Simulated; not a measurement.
# Magnetovolume behaviour of GdFeC2 (Amm2)

```yaml
crystal:
  lattice:
    - [3.69569, 0.00000, 0.00000]
    - [0.00000, 2.27622, 2.99267]
    - [0.00000, -2.27622, 2.99267]
  atoms:
    - { symbol: Gd, position: [0.00000, 0.99370, 0.99370] }
    - { symbol: Fe, position: [0.50000, 0.39068, 0.39068] }
    - { symbol: C, position: [0.50000, 0.54620, 0.85441] }
    - { symbol: C, position: [0.50000, 0.85441, 0.54620] }
```

The reference geometry is a structure from the Materials Project; nothing is relaxed.

Functional, mesh and filling: PBEsol, 9×9×9 k mesh, Fermi–Dirac smearing of 0.05 eV. PAW means the program on its default frozen-core files; LAPW is all-electron LAPW. Site moments are integrated in spheres about the atoms, whose radii differ between the methods. Start moments of the first PAW run (μB): Gd1 7, Fe2 -3.

The cell shown is scaled evenly to other volumes, and every spin-polarised run starts from the same moments.

The search for lower states is left at its default.

Problem. Over V/V₀ from 0.66 to 1.25, do the moments collapse, and if so where?

Solution. The moments survive down to the smallest volume, V/V₀ = 0.66 at 158 GPa, where the largest is 6.60 μB.
| V/V₀ | Å³/atom | M PAW (μB/cell) | M LAPW (μB/cell) | largest site moment, PAW (μB) | P PAW (GPa) | P LAPW (GPa) | F − F(unpolarised), PAW (meV/atom) |
| --- | --- | --- | --- | --- | --- | --- | --- |
| 0.66 | 8.31 | 6.45 | – | 6.60 | 157.7 | – | -1558 |
| 0.74 | 9.31 | 6.44 | – | 6.70 | 87.2 | – | -1666 |
| 0.8 | 10.07 | 6.37 | – | 6.75 | 52.1 | – | -1725 |
| 0.86 | 10.83 | 6.27 | – | 6.79 | 27.1 | – | -1770 |
| 0.92 | 11.58 | 6.14 | – | 6.83 | 9.2 | – | -1806 |
| 0.96 | 12.08 | 6.05 | 6.05 | 6.85 | 0.1 | 0.1 | -1825 |
| 1 | 12.59 | 5.96 | 5.96 | 6.87 | -7.1 | -7.1 | – |
| 1.04 | 13.09 | 5.86 | 5.86 | 6.89 | -12.9 | -12.9 | -1855 |
| 1.1 | 13.85 | 5.73 | – | 6.91 | -19.6 | – | -1873 |
| 1.25 | 15.73 | 5.42 | 5.42 | 6.95 | -28.7 | -28.7 | -1905 |

Problem. Fit a third-order Birch–Murnaghan equation to the PAW pressures of the magnetic runs between 0.85 and 1.11 V₀. What are the zero-pressure volume and bulk modulus?

Solution. V = 12.09 Å³/atom (0.961 V₀), B = 193 GPa, B′ = 4.3, with a worst miss of 0.02 GPa. Cell shape and inner coordinates are held, so these aren't the relaxed crystal's values unless symmetry fixes them.

The PAW files were made with PBE; the program remakes their cores once for the run's functional and then keeps them frozen. Without U a semilocal functional puts the f levels too near the Fermi level, which can change moments and the order of magnetic states; site and cell moments are spin moments. Under strong compression frozen cores are worth checking against an all-electron run. Spin–orbit coupling is left out although heavy atoms are present. With open f shells a run can end in a state that isn't the lowest. None of this fixes the real material's magnetic order: only patterns that fit the cell were computed, at zero temperature, with a functional that can overstate moments.

Run times: 23 timed runs behind this (inputs of 4 atoms) took 10 s to 7.2 min of wall time each (median 31 s), on 2 threads of Arm Neoverse V2. Launch command: `dft run input.yaml --threads 2 --pin off --max-ram 6144MiB --backend cpu --events-out ev --progress --plain --runs-dir out`. The hosts were shared with other jobs. The program was a development build.
